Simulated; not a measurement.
Before relaxation, 1 H2O a cell, donor, over a bridge F-F site (CaF2, Fm-3m (No. 225), (1 1 1) face):

```
CELL_PARAMETERS angstrom
7.79293 0.00000 0.00000
-3.89647 6.74888 0.00000
0.00000 0.00000 26.55983
ATOMIC_POSITIONS crystal
F 0.50000 0.50000 0.30121
F 0.50000 0.00000 0.30121
F 0.00000 0.50000 0.30121
F 0.00000 0.00000 0.30121
Ca 0.33333 0.16667 0.33115
Ca 0.33333 0.66667 0.33115
Ca 0.83333 0.16667 0.33115
Ca 0.83333 0.66667 0.33115
F 0.66667 0.33333 0.36110
F 0.66667 0.83333 0.36110
F 0.16667 0.33333 0.36110
F 0.16667 0.83333 0.36110
F 0.83333 0.66667 0.42099
F 0.83333 0.16667 0.42099
F 0.33333 0.66667 0.42099
F 0.33333 0.16667 0.42099
Ca 0.66667 0.33333 0.45086
Ca 0.66667 0.83333 0.45086
Ca 0.16667 0.33333 0.45086
Ca 0.16667 0.83333 0.45086
F 0.00000 0.50000 0.48103
F 0.00000 0.00000 0.48103
F 0.50000 0.50000 0.48103
F 0.50000 0.00000 0.48103
F 0.16667 0.83333 0.54020
F 0.16667 0.33333 0.54020
F 0.66667 0.83333 0.54020
F 0.66667 0.33333 0.54020
Ca 0.00000 0.50000 0.57029
Ca 0.00000 0.00000 0.57029
Ca 0.50000 0.50000 0.57029
Ca 0.50000 0.00000 0.57029
F 0.33333 0.66667 0.60091
F 0.33333 0.16667 0.60091
F 0.83333 0.66667 0.60091
F 0.83333 0.16667 0.60091
O 0.08333 0.16667 0.68449
H 0.18375 0.16652 0.70732
H 0.98292 0.16681 0.70732
```

Method: DFT PBE, scalar-relativistic, plane waves, PAW. Settings: cutoff 420 eV, Γ-centred mesh 2×2×1 on the computed 39-atom cell, Gaussian smearing of 0.05 eV; no spin polarisation. The cell repeats along c with a dipole correction in the vacuum.

Atoms 1, 2, 3, 4, 5, 6, 7, 8, 9, 10, 11, 12, 13, 14, 15, 16 (counted from 1) are held. The cell is fixed. Force threshold 0.04 eV/Å.

```
step E − E_final (eV) largest force (eV/Å)
   1             0.383                 1.080
   2             0.306                 0.561
   3             0.250                 0.504
   4             0.204                 0.898
   5             0.160                 0.392
   6             0.121                 0.279
   7             0.139                 2.248
   8             0.083                 0.267
   9             0.061                 1.015
  10             0.026                 0.305
  11             0.009                 0.187
  12             0.002                 0.113
  13             0.000                 0.039
  14             0.000                 0.039
```

(1) What is the final structure?

The end is the local minimum or symmetric point that this start leads to. The slab is only 8.0 Å thick, so the energy isn't converged with thickness.

## Answers

(1)
```xyz
39
Lattice="7.7929 0.0000 0.0000 -3.8965 6.7489 0.0000 0.0000 0.0000 26.5598" Properties=species:S:1:pos:R:3 pbc="T T T"
F     1.9482    3.3744    8.0000
F     3.8965    0.0000    8.0000
F    -1.9482    3.3744    8.0000
F     0.0000    0.0000    8.0000
Ca    1.9482    1.1248    8.7954
Ca    0.0000    4.4993    8.7954
Ca    5.8447    1.1248    8.7954
Ca    3.8965    4.4993    8.7954
F     3.8965    2.2496    9.5907
F     1.9482    5.6241    9.5907
F     0.0000    2.2496    9.5907
F    -1.9482    5.6241    9.5907
F     3.8965    4.4993   11.1815
F     5.8447    1.1248   11.1815
F     0.0000    4.4993   11.1815
F     1.9482    1.1248   11.1815
Ca    3.8965    2.2472   11.9614
Ca    1.9481    5.6297   11.9756
Ca    0.0000    2.2378   11.9846
Ca   -1.9482    5.6298   11.9757
F    -1.9291    3.3884   12.7839
F    -0.0001   -0.0172   12.7668
F     1.9292    3.3884   12.7838
F     3.8964   -0.0162   12.7649
F    -1.9446    5.6710   14.3736
F     0.0003    2.1870   14.3828
F     1.9444    5.6706   14.3733
F     3.8965    2.2236   14.2798
Ca   -1.9562    3.3781   15.1235
Ca   -0.0005   -0.0633   15.1949
Ca    1.9563    3.3782   15.1233
Ca    3.8966    0.0249   15.1480
F     0.0000    4.4811   15.9395
F     2.0648    1.2219   16.0553
F     3.8963    4.4170   15.8743
F     5.7290    1.2211   16.0542
O     0.0013    0.3509   17.6339
H     0.7866    0.9314   17.5927
H    -0.7837    0.9319   17.5949
```

Cost: 1 run of about 23 core-minutes, on Arm Neoverse V1 (shared hosts).